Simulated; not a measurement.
# LaBi under changes of volume

One of the cells (35.368 Å³/atom); the others are scaled copies at fixed shape and fractional positions:

```
CELL_PARAMETERS angstrom
0.00000 3.28250 3.28250
3.28250 0.00000 3.28250
3.28250 3.28250 0.00000
ATOMIC_POSITIONS crystal
Bi 0.50000 0.50000 0.50000
La 0.00000 0.00000 0.00000
```

```yaml
Program: an electronic-structure code
Functional: r2SCAN
Potentials_or_basis: built-in PAW
Cutoff: "500 eV (not typed: the program's choice for these potentials)"
k_mesh: 7 × 7 × 7
Occupations: fermi-dirac, width 0.05 eV
Spin: no spin polarisation
```

```csv
volume (Å³/atom),energy over the lowest point (meV/atom),pressure (GPa)
33.246,?,?
33.954,44.94,5.1
34.661,25.33,3.7
35.368,11.64,2.5
36.076,3.38,1.3
36.783,0.00,0.2
37.490,1.05,-0.7
```

Problem. What does the run at 33.246 Å³/atom give?

Solution. Energy over the lowest point 71.09 meV/atom; pressure 6.7 GPa.

Worked out: A Birch-Murnaghan fit of order 3 (a polynomial in V^(-2/3)) to the other rows has its minimum at 36.96 Å³/atom with B0 = V·E''(V) = 51 GPa and B' = 4.1. It gives 71.19 meV/atom at 33.246 Å³/atom, against the run's 71.09, and -dE/dV = 6.7 GPa, against 6.7.

Energies are extrapolated to zero smearing.

Caveats: the magnetic or orbital state may not be the lowest; the PAW data sets come from PBE, with cores solved anew for the run's functional, which leaves a small shift of forces and pressure.

Run times: 7 timed runs behind this (r2SCAN single point; inputs of 2 atoms) took 2.7 to 3.2 s of wall time each (median 2.7 s), on 2 threads of Arm Neoverse V2. Launch command: `dft run input.yaml --threads 2 --pin off --max-ram 5632MiB --backend cpu --events-out ev --progress --plain --runs-dir out`. The hosts were shared, and the program was a development build.
